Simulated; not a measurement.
**GdTl (Pm-3m) under compression and expansion**

The reference geometry is a structure from the Materials Project; nothing is relaxed.

The runs share PBE, 8×8×8 k mesh, Fermi–Dirac smearing of 0.08 eV. PAW means the program on its default frozen-core files; LAPW is all-electron LAPW. Site moments are integrated in spheres about the atoms, whose radii differ between the methods.

Input of the first run:

```yaml
crystal:
  lattice:
    - [3.81356485, 0.0, 0.0]
    - [0.0, 3.81356485, 0.0]
    - [0.0, 0.0, 3.81356485]
  atoms:
    - { symbol: Gd, position: [0.0, 0.0, 0.0], spin: 7.0 }
    - { symbol: Tl, position: [0.5, 0.5, 0.5] }
magnetization:
  spin_polarized: true
kpoints:
  mp_grid: { grid: [8, 8, 8] }
scf:
  occupations: { method: fermi_dirac, width: 0.08 }
hamiltonian:
  xc: pbe
  pseudopotentials: { kind: paw }
output:
  forces: true
  stress: true
  eigenvalues: true
  populations: true
  write_density: true
  write_potential: true
  elf: true
  volumetric_format: npy
```

Command: `dft run input.yaml --threads 1 --pin off --max-ram 3072MiB --backend cpu --events-out ev --progress --plain --runs-dir out`

The input for «volume scaled by 0.76» by LAPW differs from it in these lines, output keys apart:

```diff
-    - [3.81356485, 0.0, 0.0]
-    - [0.0, 3.81356485, 0.0]
-    - [0.0, 0.0, 3.81356485]
+    - [3.4801850209, 0.0, 0.0]
+    - [0.0, 3.4801850209, 0.0]
+    - [0.0, 0.0, 3.4801850209]
-  pseudopotentials: { kind: paw }
+  pseudopotentials: { kind: all_electron, lapw: { basis_error: 0.001 } }
```

The cell shown is scaled evenly to other volumes, and every spin-polarised run starts from the same moments.

The search for lower states is left at its default.

| V/V₀ | Å³/atom | M PAW (μB/cell) | M LAPW (μB/cell) | largest site moment, PAW (μB) | P PAW (GPa) | P LAPW (GPa) | F − F(unpolarised), PAW (meV/atom) |
| --- | --- | --- | --- | --- | --- | --- | --- |
| 0.7 | 19.41 | 7.24 | – | 7.02 | ? | – | -3442 |
| 0.76 | 21.08 | 7.27 | 7.27 | 7.05 | 31.0 | 31.0 | ? |
| 0.82 | 22.74 | 7.28 | 7.28 | 7.07 | 19.5 | 19.5 | -3509 |
| 0.88 | 24.40 | 7.27 | 7.27 | 7.07 | 11.4 | 11.4 | -3520 |
| 0.94 | 26.07 | 7.26 | – | 7.07 | ? | – | -3521 |
| 1 | 27.73 | 7.24 | 7.24 | 7.07 | 1.6 | 1.6 | -3517 |
| 1.06 | 29.39 | 7.22 | 7.22 | 7.06 | -1.3 | -1.3 | -3509 |
| 1.12 | 31.06 | 7.20 | 7.20 | 7.04 | -3.3 | -3.3 | -3499 |
| 1.2 | 33.28 | 7.18 | – | 7.02 | -5.1 | – | -3483 |

Question: Fill in "P PAW (GPa)" for the row "0.7".

Answer: 47.3.

Question: Give the missing entry: row "0.76", column "F − F(unpolarised), PAW (meV/atom)".

Answer: -3486.

Question: What belongs in the row "0.94", column "P PAW (GPa)"?

Answer: 5.7.

The moments survive down to the smallest volume, V/V₀ = 0.7 at 47 GPa, where the largest is 7.02 μB.

Question: How fast does the largest site moment change with volume about V₀?

Answer: d ln m/d ln V ≈ ln(7.057/7.073)/ln(1.06/0.94) = -0.02. A value this small marks a localised or saturated moment.

Question: Fit a third-order Birch–Murnaghan equation to the PAW pressures of the magnetic runs between 0.85 and 1.11 V₀. What are the zero-pressure volume and bulk modulus?

Answer: V = 28.57 Å³/atom (1.030 V₀), B = 49 GPa, B′ = 4.8, with a worst miss of 0.00 GPa. Cell shape and inner coordinates are held, so these aren't the relaxed crystal's values unless symmetry fixes them.

Without U a semilocal functional puts the f levels too near the Fermi level, which can change moments and the order of magnetic states; site and cell moments are spin moments.  Spin–orbit coupling is left out although heavy atoms are present. With open f shells a run can end in a state that isn't the lowest. None of this fixes the real material's magnetic order: only patterns that fit the cell were computed, at zero temperature, with a functional that can overstate moments.

Cost: 23 timed runs behind this (inputs of 2 atoms) needed 1.7 to 44 s of wall time each (median 6 s), on one thread of Arm Neoverse V2. The hosts were shared, and the program was a development build.
